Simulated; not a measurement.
**Does Ga2HgSe4 in I-4 form from Ga2Se3 and HgSe?**

Plane-wave DFT with scalar-relativistic PAW potentials, cutoff 420 eV, Γ-centred meshes chosen by cell and gap, Gaussian smearing with energies taken to zero width. Every cell was relaxed (cell and atoms) in a run of its own, within the symmetry of its start. Functional: PBE.

The ternary relaxed to I-4, 7 atoms in the computed cell, a = 5.870 Å, c = 11.017 Å; sites (symmetry × multiplicity) Ga -4.. × 2 + -4.. × 2, Hg -4.. × 2, Se 1 × 8.

Total energies hold large constants for each element; a whole number of eV per atom of each element is taken off below, which cancels in a balanced reaction.

```csv
compound,lowest structure computed,structures tried,V (Å³/atom),gap on mesh (eV),"E (eV per formula unit, common shift removed)"
Ga2HgSe4,I-4,1,27.12,0.91,-4.3688
Ga2Se3,Cc,3,26.15,1.04,-3.2183
HgSe,F-43m,4,30.66,0.00,-0.9596
```

Question: Balance the reaction and work out its energy at 0 K.

Answer: The balance is Ga2Se3 + HgSe → Ga2HgSe4. ΔE = -0.191 eV per formula unit, -27 meV/atom, and the volume changes by -1.2 %. The ternary lies below these binaries, so it can form from them; whether it is stable also hangs on other ternaries and on other oxidation states, which this balance leaves out. Against the elements it is bound by 0.51 eV/atom, 19 times the size of this reaction energy: most of the binding is already in the binaries, and stability is decided by the small rest. A lower form of a binary that wasn't tried would raise the value, and a lower form of the ternary would lower it.

Spin-orbit coupling is left out, which matters for the bands of heavy elements.

Run times: 6 timed runs behind this took 9.8 s to 2 min of wall time each (median 51 s), on 1 to 4 threads of various Arm Neoverse and Intel Xeon processors (where recorded). Launch command of the longest: `dft run input.yaml --threads 2 --pin off --max-ram 5120MiB --backend cpu --events-out ev --progress --plain --runs-dir out`. Some hosts were shared, and the program was a development build.
